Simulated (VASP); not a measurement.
Set up this calculation in VASP 6.6.1, as the native input.

| Property | Result |
| --- | --- |
| Task | single point |
| Functional | PBEsol |
| Potentials or basis | VASP PAW PBE potentials, release 64 (Si, C) |
| Cutoff | 450 eV |
| k mesh | 2 × 3 × 3 |
| Occupations | gaussian, width 0.03 eV |
| Spin | no spin polarisation |
| Dq | -1 |
| Further INCAR settings | LREAL = Auto; ALGO = Normal; EDIFF = 1e-05; NELECT = 93.0 |

The structure of Si11C12 (a cell with a defect) lies in POSCAR:

```
Si11C12
1.0
    0.0000000000      6.5370000000      6.5370000000
    4.3580000000      0.0000000000      4.3580000000
    4.3580000000      4.3580000000      0.0000000000
Si C
11 12
Direct
    0.0000000000      0.0000000000      0.5000000000
    0.0000000000      0.5000000000      0.0000000000
    0.0000000000      0.5000000000      0.5000000000
    0.3333330000      0.0000000000      0.0000000000
    0.3333330000      0.0000000000      0.5000000000
    0.3333330000      0.5000000000      0.0000000000
    0.3333330000      0.5000000000      0.5000000000
    0.6666670000      0.0000000000      0.0000000000
    0.6666670000      0.0000000000      0.5000000000
    0.6666670000      0.5000000000      0.0000000000
    0.6666670000      0.5000000000      0.5000000000
    0.0833333333      0.1250000000      0.1250000000
    0.0833333333      0.1250000000      0.6250000000
    0.0833333333      0.6250000000      0.1250000000
    0.0833333333      0.6250000000      0.6250000000
    0.4166663333      0.1250000000      0.1250000000
    0.4166663333      0.1250000000      0.6250000000
    0.4166663333      0.6250000000      0.1250000000
    0.4166663333      0.6250000000      0.6250000000
    0.7500003333      0.1250000000      0.1250000000
    0.7500003333      0.1250000000      0.6250000000
    0.7500003333      0.6250000000      0.1250000000
    0.7500003333      0.6250000000      0.6250000000
```

One way to write it, as run:

INCAR

```
  PREC = Accurate
  ENCUT = 450
  EDIFF = 1E-5
  ISMEAR = 0
  SIGMA = 0.03
  LREAL = Auto
  LASPH = T
  NELM = 120
  ALGO = Normal
  ISIF = 2
  LWAVE = F
  LCHARG = F
  GGA = PS
  LORBIT = 11
  NELECT = 93.0
  KPAR = 4
```

KPOINTS

```
Automatic mesh
0
Gamma
  2 3 3
```

Potentials or basis: VASP PAW PBE potentials, release 64 (Si, C).

Run with:

```bash
$ cat potpaw_PBE.64/Si/POTCAR potpaw_PBE.64/C/POTCAR > POTCAR
$ mpirun -np 4 vasp_std > vasp.out
```

It gave:

The largest force is 1.725 eV/Å, the band gap on the k mesh is none (metal or under the smearing width) and the valence electrons inside the program's atomic spheres are Si 1.69, 1.70; C 2.40, 2.54, 2.55, 2.41.

Caveat: the k mesh is coarse (spacing up to 0.42 Å⁻¹), so the values aren't converged; the cell is charged against a uniform background, so pressure and absolute levels hang on convention; the PAW data sets were made with another functional, which shifts forces and pressure a little.

Run time: 41 s on 4 MPI ranks on Intel(R) Xeon(R) 6975P-C (Granite Rapids), with other jobs on the host, peak memory 0.38 GiB a rank.
